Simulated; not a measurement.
## HgTe with iodine replacing Te: what each run costs

HgTe with iodine replacing Te, cell charge +1. Cell: 24 atoms, space group C2, a = 9.326 Å, b = 9.326 Å, c = 10.408 Å, α = 90.00°, β = 90.00°, γ = 120.00°.

All runs are DFT with the program on 4 threads of Arm Neoverse V1 (aarch64; 8 cores open to the job, memory cap 8.0 GiB, no GPU), a shared host.

Task: Rank the runs by wall time, shortest first.
A. single point at relaxed positions, r2SCAN, 500 eV, 3×3×2 k-points, smearing 0.01 eV
B. single point, PBE, 420 eV, 3×3×2 k-points, smearing 0.01 eV
C. relaxation of the ions, PBE, 420 eV, 3×3×2 k-points, smearing 0.01 eV

Result: B (96 s, 4.1 GiB), A (2.8 min, 6 GiB), C (6.8 min, 4.6 GiB).
